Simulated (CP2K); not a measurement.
Input of a CP2K 2026.2 run:

The input hgs_bands.inp:

```
&GLOBAL
  PROJECT hgs_bands
  RUN_TYPE ENERGY_FORCE
  PRINT_LEVEL LOW
&END GLOBAL
&FORCE_EVAL
  METHOD QS
  STRESS_TENSOR ANALYTICAL
  &DFT
    BASIS_SET_FILE_NAME BASIS_MOLOPT_UCL
    BASIS_SET_FILE_NAME BASIS_MOLOPT
    POTENTIAL_FILE_NAME GTH_POTENTIALS
    &MGRID
      CUTOFF 450
      REL_CUTOFF 60
      NGRIDS 5
    &END MGRID
    &QS
      METHOD GPW
      EPS_DEFAULT 1.0E-10
    &END QS
    &KPOINTS
      SCHEME MONKHORST-PACK 8 8 8
      GAMMA_CENTERED T
      SYMMETRY T
      SYMMETRY_BACKEND SPGLIB
    &END KPOINTS
    &SCF
      SCF_GUESS ATOMIC
      EPS_SCF 1.0E-6
      MAX_SCF 100
      ADDED_MOS 10
      CHOLESKY OFF
      EPS_EIGVAL 1.0E-7
      &DIAGONALIZATION ON
        ALGORITHM STANDARD
      &END DIAGONALIZATION
      &MIXING ON
        METHOD BROYDEN_MIXING
        ALPHA 0.4
        BETA 1.5
        NBUFFER 8
      &END MIXING
      &SMEAR ON
        METHOD FERMI_DIRAC
        ELECTRONIC_TEMPERATURE [K] 580.226
      &END SMEAR
    &END SCF
    &XC
      &XC_FUNCTIONAL
        &GGA_X_PBE
        &END GGA_X_PBE
        &GGA_C_PBE
        &END GGA_C_PBE
      &END XC_FUNCTIONAL
    &END XC
    &PRINT
      &KPOINTS ON
      &END KPOINTS
      &MULLIKEN ON
        &EACH
          QS_SCF 0
          GEO_OPT 0
          CELL_OPT 0
          MD 0
        &END EACH
        ADD_LAST NUMERIC
      &END MULLIKEN
      &MO ON
        ENERGIES T
        OCCUPATION_NUMBERS T
        &EACH
          QS_SCF 0
          GEO_OPT 0
          CELL_OPT 0
          MD 0
        &END EACH
        ADD_LAST NUMERIC
      &END MO
      &LOWDIN ON
        &EACH
          QS_SCF 0
          GEO_OPT 0
          CELL_OPT 0
          MD 0
        &END EACH
        ADD_LAST NUMERIC
      &END LOWDIN
      &HIRSHFELD ON
        SHAPE_FUNCTION DENSITY
        &EACH
          QS_SCF 0
          GEO_OPT 0
          CELL_OPT 0
          MD 0
        &END EACH
        ADD_LAST NUMERIC
      &END HIRSHFELD
      &BAND_STRUCTURE
        FILE_NAME bands.bs
        ADDED_MOS 4
        &KPOINT_SET
          UNITS B_VECTOR
          NPOINTS 10
          SPECIAL_POINT GAMMA 0.00000000 0.00000000 0.00000000
          SPECIAL_POINT X 0.50000000 0.00000000 0.50000000
          SPECIAL_POINT W 0.50000000 0.25000000 0.75000000
          SPECIAL_POINT K 0.37500000 0.37500000 0.75000000
          SPECIAL_POINT GAMMA 0.00000000 0.00000000 0.00000000
          SPECIAL_POINT L 0.50000000 0.50000000 0.50000000
          SPECIAL_POINT U 0.62500000 0.25000000 0.62500000
          SPECIAL_POINT W 0.50000000 0.25000000 0.75000000
          SPECIAL_POINT L 0.50000000 0.50000000 0.50000000
          SPECIAL_POINT K 0.37500000 0.37500000 0.75000000
        &END KPOINT_SET
        &KPOINT_SET
          UNITS B_VECTOR
          NPOINTS 10
          SPECIAL_POINT U 0.62500000 0.25000000 0.62500000
          SPECIAL_POINT X 0.50000000 0.00000000 0.50000000
        &END KPOINT_SET
      &END BAND_STRUCTURE
    &END PRINT
  &END DFT
  &SUBSYS
    &CELL
      ABC 4.1377767515 4.1377767515 4.1377767515
      ALPHA_BETA_GAMMA 59.9999999997 60.0000000004 60.0000000007
      PERIODIC XYZ
    &END CELL
    &COORD
      SCALED
      Hg  0.0000000000 0.0000000000 0.0000000000
      S   0.7500000000 0.7500000000 0.7500000000
    &END COORD
    &KIND Hg
      BASIS_SET TZV2P-MOLOPT-SR-GTH-q12
      POTENTIAL GTH-PBE-q12
    &END KIND
    &KIND S
      BASIS_SET TZV2P-MOLOPT-GTH-q6
      POTENTIAL GTH-PBE-q6
    &END KIND
    &PRINT
      &ATOMIC_COORDINATES ON
      &END ATOMIC_COORDINATES
      &CELL ON
      &END CELL
    &END PRINT
  &END SUBSYS
  &PRINT
    &FORCES ON
    &END FORCES
    &STRESS_TENSOR ON
    &END STRESS_TENSOR
  &END PRINT
&END FORCE_EVAL
```

Potentials or basis: GTH_POTENTIALS Hg GTH-PBE-q12, S GTH-PBE-q6; TZV2P-MOLOPT-SR-GTH, TZV2P-MOLOPT-GTH basis.

Run with:

```sh
$ OMP_NUM_THREADS=2 cp2k.psmp -i hgs_bands.inp -o hgs_bands.out
```

(1) Estimate the Hirshfeld charges.

(2) Predict the pressure.

Answers

(1) Hg +0.24; S -0.24 e.

(2) 5.0 GPa.

Caveat: the basis of atomic orbitals isn't converged, which shifts pressures, moduli and gaps.

Time and hardware: the PBE band structure behind this (2 atoms in its input) took 38 s on 2 threads of Arm Neoverse V1. The host was shared, so the time is rough.
